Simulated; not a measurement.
## Ca₂AsI (R-3m), a vibration from a frozen displacement

These are results of an electronic-structure code, DFT r2SCAN, scalar-relativistic, plane waves, PAW, not measurements. The runs took a 500 eV cutoff, a Γ-centred 6×6×6 mesh and Gaussian smearing (0.05 eV). Spin–orbit coupling is left out, which matters for the heavy elements here. No spin polarisation. Energies are free energies at this smearing, counted from the undisturbed cell; pressure is positive in compression.

The undisturbed cell (as given, not relaxed at this level; it stands at -0.2 GPa, and it needn't be the usual structure):

```
CELL_PARAMETERS angstrom
2.19850 1.26930 7.43000
-2.19850 1.26930 7.43000
0.00000 -2.53861 7.43000
ATOMIC_POSITIONS crystal
Ca 0.23130 0.23130 0.23130
Ca 0.76870 0.76870 0.76870
As 0.50000 0.50000 0.50000
I 0.00000 0.00000 0.00000
```

Every As atom is moved by x along the Cartesian unit vector (0.000, 0.000, 1.000); the cell and all other atoms stay fixed. The cell's volume is 124.40 Å³; the moved atoms weigh 74.922 u together and the others 207.060 u. Some rows repeat others by symmetry and weren't run.

| x (Å) | ΔE (meV/cell) | total force on the moved atoms along the move (eV/Å) | pressure (GPa) |
| --- | --- | --- | --- |
| -0.5000 | 647.25 | 2.4796 | 1.0918 |
| -0.4375 | 500.46 | 2.2144 | 0.8103 |
| -0.3750 | 370.82 | 1.9314 | 0.5608 |
| -0.3125 | 259.35 | 1.6331 | 0.3457 |
| -0.2500 | 166.95 | 1.3219 | 0.1670 |
| -0.1875 | 94.33 | 1.0004 | 0.0264 |
| -0.1250 | 42.06 | 0.6712 | -0.0749 |
| -0.0625 | 10.53 | 0.3369 | -0.1360 |
| 0.0000 | 0.00 | 0.0000 | -0.1565 |
| 0.0625 | 10.53 | -0.3369 | -0.1360 |
| 0.1250 | 42.06 | -0.6712 | -0.0749 |
| 0.1875 | 94.33 | -1.0004 | 0.0264 |
| 0.2500 | 166.95 | -1.3219 | 0.1670 |
| 0.3125 | 259.35 | -1.6331 | 0.3457 |
| 0.3750 | 370.82 | -1.9314 | 0.5608 |
| 0.4375 | 500.46 | -2.2144 | 0.8103 |
| 0.5000 | 647.25 | -2.4796 | 1.0918 |

Q: What frequency belongs to this motion?

A: The force constant is k = −dF/dx = 5.390 eV/Å², from the parabola through x = -0.0625, 0 and 0.0625. In every cell the moved atoms swing against the rest, so the mass is μ = m₁m₂/(m₁ + m₂) = 55.015 u, and ν̃ = 521.5 cm⁻¹ × √(|k|/μ) = 163 cm⁻¹. The pattern needn't be a normal mode: ν̃² is then a weighted mean of the squared nonzero frequencies at the zone centre of this cell, taken without macroscopic field, so it lies between the lowest and the highest of them.

Q: How far does the harmonic law reach?

A: At x = -0.500 Å, kx²/2 = 673.80 meV against the computed 647.25 meV (-3.9 %): the well is still close to harmonic there.

Q: The pressure changes with x². What does that say about the frequency under compression?

A: With E = k(V)x²/2, k ∝ V^(−2γ) and x scaling with the cell as V^(1/3), P − P0 = −∂E/∂V = (2γ − 2/3) ΔE/V. At x = 0.1250 Å, V(P − P0) = 124.40 × 0.08157 / 160.2 eV = 63.33 meV and ΔE = 42.06 meV, so γ = 1/3 + V(P − P0)/(2ΔE) = 1.09. This is the Grüneisen parameter of the motion under uniform scaling of the cell: shrinking the cell evenly by 1 % in volume raises the frequency by about 1.09 %.

Run times: 9 of the runs behind this (r2SCAN single point; inputs of 4 atoms) needed 16 to 35 s of wall time each (median 25 s), on one thread of Arm Neoverse V2. Launch command: `dft run input.yaml --threads 1 --pin off --max-ram 2560MiB --backend cpu --events-out ev --progress --plain --runs-dir out`. The hosts were shared with other jobs. The program was a development build.
